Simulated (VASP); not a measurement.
# Be2C (Fm-3m) in VASP: vibrations by perturbation theory with LDA

Aim: the vibrations by perturbation theory of Be2C with LDA.

Program: VASP 6.6.1. These are calculated values, not measurements. Logs are shortened: lines on timing, memory, paths and dates and some standing lists are left out, and cuts for length are marked.

### Step 1. The cell of the first run

It takes space group Fm-3m (No. 225, cubic). The conventional cell has a = 4.268 Å, b = 4.268 Å, c = 4.268 Å, α = 90.00°, β = 90.00°, γ = 90.00°. Be (site symmetry -43m) has 4 C at 1.85 Å and 6 Be at 2.13 Å within 2.5 Å. C (site symmetry m-3m) has 8 Be at 1.85 Å within 2.5 Å.

### Step 2. Vibrations by perturbation theory, LDA

File INCAR:

```
ALGO     = Normal         # electronic algorithm
EDIFF    = 1E-8           # SCF threshold, eV
ENCUT    = 600            # plane-wave cutoff, eV
GGA_COMPAT= False        
IBRION   = 8              # ionic algorithm
ISIF     = 2              # what is computed and relaxed
ISMEAR   = 0              # smearing method
LASPH    = True           # aspherical terms in the spheres
LCHARG   = True           # write CHGCAR
LEPSILON = True           # dielectric tensor by DFPT
LREAL    = False          # projectors in reciprocal space
LWAVE    = False          # write WAVECAR
NELM     = 120            # most SCF steps
NSW      = 1              # ionic steps
PREC     = Accurate       # precision mode
SIGMA    = 0.01           # smearing width, eV
```

File KPOINTS:

```
k-points
0
Gamma
  12 12 12
```

File POSCAR:

```
Be2C
1.0
    0.0000000000      2.1338466419      2.1338466419
    2.1338466419      0.0000000000      2.1338466419
    2.1338466419      2.1338466419      0.0000000000
Be C
2 1
Direct
    0.2500000000      0.2500000000      0.2500000000
    0.7500000000      0.7500000000      0.7500000000
    0.0000000000      0.0000000000      0.0000000000
```

Potentials or basis: VASP PAW LDA potentials, release 64 (Be, C).

The run is started by

```sh
> cat potpaw_LDA.64/Be/POTCAR potpaw_LDA.64/C/POTCAR > POTCAR
> mpirun -np 1 vasp_std > vasp.out
```

OUTCAR:

```text
EDIFF = 1E-8
   ENCUT = 600
   IBRION = 8
   ISIF = 2
   ISMEAR = 0
   LASPH = True
   LEPSILON = True
   LREAL = False
   NELM = 120
   NSW = 1
   PREC = Accurate

 ion  position               nearest neighbor table
   1  0.250  0.250  0.250-   3 1.85   3 1.85   3 1.85   3 1.85   2 2.13   2 2.13   2 2.13   2 2.13
                             2 2.13   2 2.13
   2  0.750  0.750  0.750-   3 1.85   3 1.85   3 1.85   3 1.85   1 2.13   1 2.13   1 2.13   1 2.13
                             1 2.13   1 2.13
   3  0.000  0.000  0.000-   2 1.85   2 1.85   2 1.85   1 1.85   2 1.85   1 1.85   1 1.85   1 1.85

  LATTYP: Found a face centered cubic cell.
 ALAT       =     4.2676932838

  Lattice vectors:

 A1 = (   0.0000000000,   2.1338466419,   2.1338466419)
 A2 = (   2.1338466419,   0.0000000000,   2.1338466419)
 A3 = (   2.1338466419,   2.1338466419,   0.0000000000)

Analysis of symmetry for initial positions (statically):
=====================================================================
 Subroutine PRICEL returns:
 Original cell was already a primitive cell.

 Routine SETGRP: Setting up the symmetry group for a
 face centered cubic supercell.

 Subroutine GETGRP returns: Found 48 space group operations
[... 9 lines left out ...]

 Routine SETGRP: Setting up the symmetry group for a
 face centered cubic supercell.

 Subroutine GETGRP returns: Found 48 space group operations
[... 11 lines left out ...]
                                     Primitive cell

  volume of cell :      19.4321

  direct lattice vectors                    reciprocal lattice vectors
     0.000000000  2.133846642  2.133846642    -0.234318620  0.234318620  0.234318620
     2.133846642  0.000000000  2.133846642     0.234318620 -0.234318620  0.234318620
     2.133846642  2.133846642  0.000000000     0.234318620  0.234318620 -0.234318620

  length of vectors
     3.017714861  3.017714861  3.017714861     0.405851755  0.405851755  0.405851755

  position of ions in fractional coordinates (direct lattice)
     0.250000000  0.250000000  0.250000000
     0.750000000  0.750000000  0.750000000
     0.000000000  0.000000000  0.000000000

  ion indices of the primitive-cell ions
   primitive index   ion index
                 1           1
                 2           2
                 3           3

----------------------------------------------------------------------------------------

 KPOINTS: k-points

Automatic generation of k-mesh.
 Grid dimensions read from file:
 generate k-points for:   12   12   12

 Generating k-lattice:

  Cartesian coordinates                     Fractional coordinates (reciprocal lattice)
    -0.019526552  0.019526552  0.019526552     0.083333333  0.000000000  0.000000000
     0.019526552 -0.019526552  0.019526552     0.000000000  0.083333333  0.000000000
     0.019526552  0.019526552 -0.019526552     0.000000000  0.000000000  0.083333333

  Length of vectors
     0.033820980  0.033820980  0.033820980

  Shift w.r.t. Gamma in fractional coordinates (k-lattice)
     0.000000000  0.000000000  0.000000000

 Subroutine IBZKPT returns following result:
 ===========================================

 Found     72 irreducible k-points:

[... 405 lines left out ...]
------------------------ aborting loop because EDIFF is reached ----------------------------------------

--------------------------------------- Ionic step        2  -------------------------------------------

------------------------ aborting loop because EDIFF is reached ----------------------------------------

--------------------------------------- Ionic step        3  -------------------------------------------

------------------------ aborting loop because EDIFF is reached ----------------------------------------

 PIEZOELECTRIC TENSOR FIELD DIRECTION 3  (e Angst)
 -----------------------------------------------------------------------------
    -0.00008  0.00000  0.00000           ( -0.00001  0.00000  0.00000)
     0.00000 -0.00008  0.00000           (  0.00000 -0.00001 -0.00000)
    -0.00000 -0.00000 -0.00033           (  0.00000 -0.00000 -0.00001)

 PIEZOELECTRIC TENSOR FIELD DIRECTION 3  (C/m^2)
 -----------------------------------------------------------------------------
    -0.00007  0.00000  0.00000
     0.00000 -0.00007  0.00000
    -0.00000 -0.00000 -0.00027

[... ionic steps 4 to 9 ...]

--------------------------------------- Ionic step       10  -------------------------------------------

 Free energy of the ion-electron system (eV)
  ---------------------------------------------------
  ---------------------------------------------------
  free energy    TOTEN  =        -0.12595809 eV

  energy without entropy =       -0.12595809

------------------------ aborting loop because EDIFF is reached ----------------------------------------

 INTERNAL STRAIN TENSOR  FOR ION    3  DIRECTION 1   (eV/Angst):
 -----------------------------------------------------------------------------
    -0.02381 -0.00000 -0.00000
    -0.00000  0.01443 -0.00000
     0.00000 -0.00000  0.01443

 MACROSCOPIC STATIC DIELECTRIC TENSOR (including local field effects in DFT)
 ------------------------------------------------------
           6.849356     0.000000    -0.000000
           0.000000     6.849356    -0.000000
           0.000000     0.000000     6.849356
 ------------------------------------------------------

 PIEZOELECTRIC TENSOR (including local field effects)  for field in x, y, z        (e  Angst)
          XX          YY          ZZ          XY          YZ          ZX
  --------------------------------------------------------------------------------
  x     0.00000     0.00000     0.00000     0.00000     0.00000     0.00000
  y     0.00000     0.00000     0.00000     0.00000     0.00000     0.00000
  z     0.00000     0.00000     0.00000     0.00000     0.00000     0.00000

 PIEZOELECTRIC TENSOR (including local field effects)  for field in x, y, z        (C/m^2)
          XX          YY          ZZ          XY          YZ          ZX
  --------------------------------------------------------------------------------
  x     0.00000     0.00000     0.00000     0.00000     0.00000     0.00000
  y     0.00000     0.00000     0.00000     0.00000     0.00000     0.00000
  z     0.00000     0.00000     0.00000     0.00000     0.00000     0.00000

 BORN EFFECTIVE CHARGES (including local field effects) (in |e|, cummulative output)
 ---------------------------------------------------------------------------------
 ion    1
    1     1.52020     0.00000     0.00000
    2     0.00000     1.52020     0.00000
    3     0.00000     0.00000     1.52020
 ion    2
    1     1.52020    -0.00000     0.00000
    2    -0.00000     1.52020    -0.00000
    3     0.00000    -0.00000     1.52020
 ion    3
    1    -3.04041     0.00000     0.00000
    2     0.00000    -3.04041     0.00000
    3     0.00000    -0.00000    -3.04041

 INTERNAL STRAIN TENSOR FOR ION    3 for displacements in x,y,z  (eV/Angst):
          X           Y           Z          XY          YZ          ZX
  --------------------------------------------------------------------------------
  x     0.00000     0.00000     0.00000     0.00000     0.00000     0.00000
  y     0.00000     0.00000     0.00000     0.00000     0.00000     0.00000
  z     0.00000     0.00000     0.00000     0.00000     0.00000     0.00000

 SECOND DERIVATIVES (NOT SYMMETRIZED)
 ------------------------------------
               1X          1Y          1Z          2X          2Y          2Z          3X          3Y          3Z
  1X   -11.658289    0.000000    0.000000    5.643790    0.000000    0.000000    6.014499    0.000000    0.000000
  1Y     0.000000  -11.658289    0.000000    0.000000    5.643790    0.000000    0.000000    6.014499    0.000000
  1Z     0.000000    0.000000  -11.658289    0.000000    0.000000    5.643790    0.000000    0.000000    6.014499
  2X     5.643790    0.000000    0.000000  -11.658289    0.000000    0.000000    6.014499    0.000000    0.000000
  2Y     0.000000    5.643790    0.000000    0.000000  -11.658289    0.000000    0.000000    6.014499    0.000000
  2Z     0.000000    0.000000    5.643790    0.000000    0.000000  -11.658289    0.000000    0.000000    6.014499
  3X     6.012610    0.000000    0.000000    6.012610    0.000000    0.000000  -12.025220    0.000000    0.000000
  3Y     0.000000    6.012610    0.000000    0.000000    6.012610    0.000000    0.000000  -12.025220    0.000000
  3Z     0.000000    0.000000    6.012610    0.000000    0.000000    6.012610    0.000000    0.000000  -12.025220

 Eigenvectors and eigenvalues of the dynamical matrix
 ----------------------------------------------------

   1 f  =   21.660336 THz   136.095904 2PiTHz  722.511032 cm-1    89.579911 meV
             X         Y         Z           dx          dy          dz
      1.066923  1.066923  1.066923    -0.202288    0.566391    0.371861
      3.200770  3.200770  3.200770     0.202288   -0.566391   -0.371861
      0.000000  0.000000  0.000000    -0.000000   -0.000000   -0.000000
[... 43 lines left out ...]
   9 f/i=    0.001554 THz     0.009765 2PiTHz    0.051840 cm-1     0.006427 meV
             X         Y         Z           dx          dy          dz
      1.066923  1.066923  1.066923     0.456656   -0.290469   -0.084371
      3.200770  3.200770  3.200770     0.456656   -0.290469   -0.084371
      0.000000  0.000000  0.000000     0.527245   -0.335369   -0.097413

--------------------------------------------------------------------------------------------------------

 MACROSCOPIC STATIC DIELECTRIC TENSOR IONIC CONTRIBUTION
 ------------------------------------------------------
           7.157657    -0.000000     0.000000
          -0.000000     7.157657     0.000000
           0.000000     0.000000     7.157657
 ------------------------------------------------------

 ELASTIC MODULI CONTR FROM IONIC RELAXATION (kBar)
 Direction    XX          YY          ZZ          XY          YZ          ZX
 --------------------------------------------------------------------------------
 XX          -0.0000      0.0000      0.0000      0.0000     -0.0000     -0.0000
 YY           0.0000     -0.0000     -0.0000      0.0000      0.0000      0.0000
 ZZ           0.0000     -0.0000     -0.0000      0.0000      0.0000     -0.0000
 XY           0.0000      0.0000      0.0000    -22.3039     -0.0000     -0.0000
 YZ          -0.0000      0.0000      0.0000     -0.0000    -22.3039      0.0000
 ZX          -0.0000      0.0000     -0.0000     -0.0000      0.0000    -22.3039
 --------------------------------------------------------------------------------

 PIEZOELECTRIC TENSOR IONIC CONTR  for field in x, y, z        (C/m^2)
          XX          YY          ZZ          XY          YZ          ZX
  --------------------------------------------------------------------------------
  x     0.00000     0.00000     0.00000    -0.00000    -0.00000     0.00000
  y     0.00000     0.00000    -0.00000    -0.00000     0.00000    -0.00000
  z     0.00000     0.00000     0.00000    -0.00000     0.00000     0.00000
```

Run time: 2.9 min. Hardware: 1 thread of AMD EPYC 9R45 (Zen 5), shared host; peak memory 0.21 GiB.

Results:

```
Electronic dielectric tensor (diagonal)                 : 6.85
Born charges (mean of the diagonal)                     : Be +1.52; C -3.04 e
Highest phonon frequency at Γ, LO-TO splitting left out : 723 cm⁻¹
```

Phonon frequencies in cm⁻¹ (negative: imaginary):
| q point | frequencies |
| --- | --- |
| (0.000, 0.000, 0.000) | 0 0 0 674 674 674 723 723 723 |

Electronic dielectric tensor:
```
6.85 0.00 0.00
0.00 6.85 0.00
0.00 0.00 6.85
```

Born effective charge tensors (e):
atom 1, Be
```
1.52 0.00 0.00
0.00 1.52 0.00
0.00 0.00 1.52
```
atom 2, Be
```
1.52 0.00 0.00
0.00 1.52 0.00
0.00 0.00 1.52
```
atom 3, C
```
-3.04  0.00  0.00
 0.00 -3.04  0.00
 0.00  0.00 -3.04
```
